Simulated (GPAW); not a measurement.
# CdS (Hawleyite) (F-43m) in GPAW: further runs

The runs below take CdS (Hawleyite) through equation of state, band structure, with r2SCAN, GLLB-SC.

Program: GPAW 26.7.0. These are calculated values, not measurements. Logs are shortened: lines on timing, memory, paths and dates and some standing lists are left out, and cuts for length are marked. The log counts tension as positive stress, the text compression.

### 1 Starting point

Symmetry: F-43m, No. 216, cubic system. Conventional cell: a = 5.833 Å, b = 5.833 Å, c = 5.833 Å, α = 90.00°, β = 90.00°, γ = 90.00°. Cd (site symmetry -43m) has 4 S at 2.53 Å as nearest neighbours. Around S (site symmetry -43m) lie 4 Cd at 2.53 Å.

### 2 Equation of state, r2SCAN

run.py

```python
from ase import Atoms
from ase.eos import EquationOfState
from ase.io import Trajectory
from ase.units import GPa
from gpaw import GPAW, PW

atoms = Atoms(['Cd', 'S'],
              cell=[[0.0, 2.9165, 2.9165],
                    [2.9165, 0.0, 2.9165],
                    [2.9165, 2.9165, 0.0]],
              scaled_positions=[[0.0, 0.0, 0.0],
                                [0.75, 0.75, 0.75]],
              pbc=True)

traj = Trajectory('eos.traj', 'w')
volumes, energies = [], []
for x in [0.94, 0.96, 0.98, 1.0, 1.02, 1.04, 1.06]:
    a = atoms.copy()
    a.set_cell(atoms.cell * x**(1 / 3), scale_atoms=True)
    calc = GPAW(mode=PW(600),
                xc='MGGA_X_R2SCAN+MGGA_C_R2SCAN',
                kpts={'size': (6, 6, 6), 'gamma': True},
                occupations={'name': 'fermi-dirac', 'width': 0.05},
                nbands=18,
                convergence={'density': 1e-05, 'energy': 1e-05},
                maxiter=150,
                txt=f'eos-{x:.2f}.txt')
    a.calc = calc
    energies.append(a.get_potential_energy(force_consistent=True))
    volumes.append(a.get_volume())
    p = -a.get_stress()[:3].mean() / GPa
    calc.write(f'eos-{x:.2f}.gpw')
    traj.write(a)
    print(f'{x:.2f} {volumes[-1]:10.4f} A^3 {energies[-1]:14.6f} eV {p:9.3f} GPa', flush=True)

v0, e0, B = EquationOfState(volumes, energies, eos='birchmurnaghan').fit()
print(f'V0 = {v0:.4f} A^3, E0 = {e0:.6f} eV, B0 = {B / GPa:.2f} GPa')
```

Potentials or basis: GPAW PAW data sets (gpaw-data 1.2.1), pw.

Started as:

```bash
$ OMP_NUM_THREADS=1 python run.py
```

Output:

```text
__  _  _
 | _ |_)|_||  |
 |__||  | ||/\| - 26.7.0

Input parameters:
  mode=PW(ecut=600.0),
  convergence={'density': 1e-05, 'energy': 1e-05},
  kpts=MonkhorstPack(size=(6, 6, 6), gamma=True),
  maxiter=150,
  nbands=18,
  occupations=Occupations(name='fermi-dirac', width=0.05),
  xc=XC(name='MGGA_X_R2SCAN+MGGA_C_R2SCAN')

Diagonalizing LCAO Hamiltonian
Converting LCAO to pw mode

                    S

       Cd

Atoms  # Å, Bohr magnetons
|   | symbol |        x |        y |        z |    initial magnetic moments |
|---|--------|----------|----------|----------|-----------------------------|
| 0 |     Cd | 0.000000 | 0.000000 | 0.000000 | ( 0.0000,  0.0000,  0.0000) |
| 1 |      S | 4.285444 | 4.285444 | 4.285444 | ( 0.0000,  0.0000,  0.0000) |

Unit cell  # Å
| periodic |        x |        y |        z |  lengths |    angles |
|----------|----------|----------|----------|----------|-----------|
|      yes | 0.000000 | 2.856963 | 2.856963 | 4.040356 | 60.000000 |
|      yes | 2.856963 | 0.000000 | 2.856963 | 4.040356 | 60.000000 |
|      yes | 2.856963 | 2.856963 | 0.000000 | 4.040356 | 60.000000 |

Number of symmetries: 24
Symmetry operations  # r_c * U_cc + t_c -> r_c
|    | kind |            matrix            |
|----|------|------------------------------|
|  0 |  E   |  1, 0, 0,  0, 1, 0,  0, 0, 1 |
|  1 |  σ   |  1, 0, 0,  0, 0, 1,  0, 1, 0 |
|  2 |  σ   |  1, 0,-1,  0, 1,-1,  0, 0,-1 |
|  3 |  C3  |  1, 0,-1,  0, 0,-1,  0, 1,-1 |
|  4 |  C3  |  1,-1, 0,  0,-1, 1,  0,-1, 0 |
|  5 |  σ   |  1,-1, 0,  0,-1, 0,  0,-1, 1 |
|  6 |  σ   |  0, 1, 0,  1, 0, 0,  0, 0, 1 |
|  7 |  C3  |  0, 1, 0,  0, 0, 1,  1, 0, 0 |
|  8 |  C2  |  0, 1,-1,  1, 0,-1,  0, 0,-1 |
|  9 |  S4  |  0, 1,-1,  0, 0,-1,  1, 0,-1 |
| 10 |  C3  |  0, 0, 1,  1, 0, 0,  0, 1, 0 |
| 11 |  σ   |  0, 0, 1,  0, 1, 0,  1, 0, 0 |
| 12 |  S4  |  0, 0,-1,  1, 0,-1,  0, 1,-1 |
| 13 |  C3  |  0, 0,-1,  0, 1,-1,  1, 0,-1 |
| 14 |  S4  |  0,-1, 1,  1,-1, 0,  0,-1, 0 |
| 15 |  C2  |  0,-1, 1,  0,-1, 0,  1,-1, 0 |
| 16 |  C3  |  0,-1, 0,  1,-1, 0,  0,-1, 1 |
| 17 |  S4  |  0,-1, 0,  0,-1, 1,  1,-1, 0 |
| 18 |  S4  | -1, 1, 0, -1, 0, 1, -1, 0, 0 |
| 19 |  C3  | -1, 1, 0, -1, 0, 0, -1, 0, 1 |
| 20 |  C3  | -1, 0, 1, -1, 1, 0, -1, 0, 0 |
| 21 |  S4  | -1, 0, 1, -1, 0, 0, -1, 1, 0 |
| 22 |  σ   | -1, 0, 0, -1, 1, 0, -1, 0, 1 |
| 23 |  C2  | -1, 0, 0, -1, 0, 1, -1, 1, 0 |

BZ-sampling:
  Number of BZ points: 216
  Number of IBZ points: 16

  Monkhorst-Pack size: [6, 6, 6]
  Monkhorst-Pack shift: [0.08333333333333333, 0.08333333333333333, 0.08333333333333333]

K-points  # in reciprocal-cell coordinates
|     |                                coordinates |     weight |
|-----|--------------------------------------------|------------|
|   0 | (  0.00000000,   0.00000000,   0.00000000) | 0.00462963 |
|   1 | (  0.16666667,   0.16666667,   0.00000000) | 0.02777778 |
|   2 | (  0.16666667,   0.16666667,   0.16666667) | 0.03703704 |
|   3 | (  0.33333333,   0.16666667,   0.16666667) | 0.05555556 |
|   4 | (  0.33333333,   0.33333333,  -0.33333333) | 0.05555556 |
|   5 | (  0.33333333,   0.33333333,   0.00000000) | 0.02777778 |
|   6 | (  0.33333333,   0.33333333,   0.16666667) | 0.11111111 |
|   7 | (  0.33333333,   0.33333333,   0.33333333) | 0.03703704 |
|   8 | (  0.50000000,   0.33333333,  -0.33333333) | 0.11111111 |
|   9 | (  0.50000000,   0.33333333,  -0.16666667) | 0.05555556 |
| ... |                                            |            |
|  15 | (  0.50000000,   0.50000000,   0.50000000) | 0.01851852 |

Plane wave coefficients: 1588
Cutoff: 600.0 eV

Spin-components: 1 (collinear spins)
Bands:           18
Projectors:      11
Spin-degeneracy: 2
Datatype:        complex128

Parallelization:
  kpt:    1
  domain: 1
  band:   1

Density:
  Valence electrons: 18.0
  Components: 1
  Grid points: [24 24 24]
  Charge: 0.0  # |e|

Potential:
  Grid points: [24 24 24]

species:
  Cd:
    name:    Cadmium
    Z:       48.0
    valence: 12
    core:    36
    charge:  0.0  # [|e|]
    compensation charges:
      type: gauss
      rc: 0.38  # [Å]
      lmax: 2
    cutoffs:
      filter: 2.12  # [Å]
      core: 2.62  # [Å]
    projectors
    | kind |    occ | energy [eV] | rcut [Å] |
    |------|--------|-------------|----------|
    |   5s |  2.000 |      -5.655 |    1.191 |
    |   5p |  0.000 |      -1.186 |    1.228 |
    |   4d | 10.000 |     -11.739 |    1.164 |
    |    s |        |      21.556 |    1.191 |
    |    p |        |      26.026 |    1.228 |
    |    d |        |      15.473 |    1.164 |

    Using partial waves for Cd as LCAO basis

  S:
    name:    Sulfur
    Z:       16.0
    valence: 6
    core:    10
    charge:  0.0  # [|e|]
    compensation charges:
      type: gauss
      rc: 0.24  # [Å]
      lmax: 2
    cutoffs:
      filter: 1.77  # [Å]
      core: 1.66  # [Å]
    projectors
    | kind |    occ | energy [eV] | rcut [Å] |
    |------|--------|-------------|----------|
    |   3s |  2.000 |     -17.254 |    0.974 |
    |   3p |  4.000 |      -7.008 |    0.979 |
    |    s |        |       9.957 |    0.974 |
    |    p |        |      20.203 |    0.979 |
    |    d |        |       0.000 |    0.900 |

    Using partial waves for S as LCAO basis

Reference energy: -163030.738234  # eV

eigensolver:
  PPCG
  Converge bands: occupied
  niter=2

density mixing:
  MSR1-Mixer
  Pratt-step length: 0.05
  Maximum mixing coefficient: 0.75
  Old densities: 10
  SVD Regularization: 0.005
  Good broyden scale: 1.0
  Trust region scale: 1.0
  Backstep threshold: 4.0
  History deletion threshold: 6.0
  Fourier metric: weight=20.0, sigma=0.015

occupation numbers:
  Fermi-Dirac:
    width: 0.0500  # eV

poisson solver:
  ecut: 4800.0  # eV

xc functional:
  name: MGGA_X_R2SCAN+MGGA_C_R2SCAN with 2 nearest neighbor stencil

convergence criteria:
[... 6 lines left out ...]
|iter     | |      energy | eigst |  dens |
|---------|-|-------------|-------|-------|
|iter:   1| |  -27.002351 | -0.26 |       |
|iter:   2| |  -24.510655 | -1.25 | -1.18 |
|iter:   3| |  -30.602387 | -0.70 | -1.15 |
|iter:   4| |  -24.617226 | -0.91 | -0.53 |
|iter:   5| |  -24.265706 | -2.02 | -1.20 |
|iter:   6| |  -24.262212 | -3.26 | -1.94 |
|iter:   7| |  -24.262502 | -4.73 | -2.57 |
|iter:   8| |  -24.262542 | -5.46 | -3.03 |
|iter:   9| |  -24.262542c| -7.14 | -4.25 |
|iter:  10| |  -24.262542c| -7.45c| -4.78 |
|iter:  11| |  -24.262542c| -7.86c| -5.08c|

Converged in 11 steps
Energy contributions relative to reference atoms: (reference = -163030.738234)

Energy contributions:
  Kinetic:          29.955651
  Coulomb:         -26.224046
  Zero:             -0.045446
  External:          0.000000
  Xc:              -27.948702
  Entropy:          -0.000000
  Spinorbit:         0.000000
  ----------------------------
  Free energy:     -24.262542
  Extrapolated:    -24.262542

dipole moment: (-15.915216, -15.915216, -15.915216)  # |e|*Ang

Fermi level: 4.927
Eigenvalues  # (at kpt = [0.000, 0.000, 0.000])
| band index |      eig [eV] | occ [0-2] |
|------------|---------------|-----------|
|          0 |        -9.266 |     2.000 |
|          1 |        -4.158 |     2.000 |
|          2 |        -4.158 |     2.000 |
|          3 |        -4.158 |     2.000 |
|          4 |        -3.532 |     2.000 |
|          5 |        -3.532 |     2.000 |
[... 10 lines left out ...]
|         16 |        18.077 |     0.000 |
|         17 |        18.077 |     0.000 |

Gap: 1.691 eV
Transition (v -> c):
  (s=0, k=0, n=8, [0.00, 0.00, 0.00]) -> (s=0, k=0, n=9, [0.00, 0.00, 0.00])
No difference between direct/indirect transitions

Stress tensor  # eV/Ang^3
|         x |         y |         z |
|-----------|-----------|-----------|
| -0.038208 | -0.000000 | -0.000000 |
| -0.000000 | -0.038208 |  0.000000 |
| -0.000000 |  0.000000 | -0.038208 |

# Writing to eos-0.94.gpw (mode='')
```

stdout:

```text
0.94    46.6384 A^3     -24.262542 eV     6.122 GPa
0.96    47.6307 A^3     -24.295247 eV     4.359 GPa
0.98    48.6230 A^3     -24.317653 eV     2.778 GPa
1.00    49.6153 A^3     -24.330775 eV     1.359 GPa
1.02    50.6076 A^3     -24.335488 eV     0.084 GPa
1.04    51.5999 A^3     -24.332774 eV    -1.059 GPa
1.06    52.5923 A^3     -24.323335 eV    -2.086 GPa
V0 = 50.7256 A^3, E0 = -24.335559 eV, B0 = 60.94 GPa
```

It took 3.5 min on 1 thread of Arm Neoverse V2, shared host; peak memory 0.81 GiB.

What came out:

- Equilibrium volume: 25.36 Å³/atom (rough: see the caveat)
- Bulk modulus: 61 GPa (rough)

Energy against volume, from the lowest point:
```csv
volume (Å³/atom),energy (meV/atom)
23.319,36.47
23.815,20.12
24.312,8.92
24.808,2.36
25.304,0.00
25.800,1.36
26.296,6.08
```

Caveat: the PAW data sets were made with another functional, which shifts forces and pressure a little.

[end of part 1 of 2]
